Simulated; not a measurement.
Cu: the effect of functional

Cu:

```xyz
2
Lattice="2.5171 0.0000 0.0000 -1.2585 2.1799 0.0000 0.0000 0.0000 4.0850" Properties=species:S:1:pos:R:3 pbc="T T T"
Cu    1.2585    0.7266    3.0637
Cu    0.0000    1.4532    1.0212
```

This isn't the form of Cu at room conditions, which is fcc.

The cell isn't the ideal one: volume scaled by 0.98.

Alike in all runs:

- Program: an electronic-structure code
- Task: single point
- Potentials or basis: all-electron LAPW, scalar-relativistic
- Basis error allowed: 0.001 eV/atom
- k mesh: 12 × 12 × 7
- Occupations: fermi-dirac, width 0.05 eV
- Spin: no spin polarisation

```tsv
functional	cutoff	pressure (GPa)
LDA	309 eV (chosen from the basis error)	?
PBEsol	308 eV (chosen from the basis error)	1.9
r2SCAN	308 eV (chosen from the basis error)	3.7
```

Question: What does the run with functional LDA give?

Answer: Pressure -4.8 GPa.

Runs at the PBE level aren't shown here.

Timing: 3 timed runs behind this (inputs of 2 atoms) needed 11 to 13 s of wall time each, on one thread of AMD EPYC 7R43 (Zen 3). The hosts were shared, and the program was a development build.
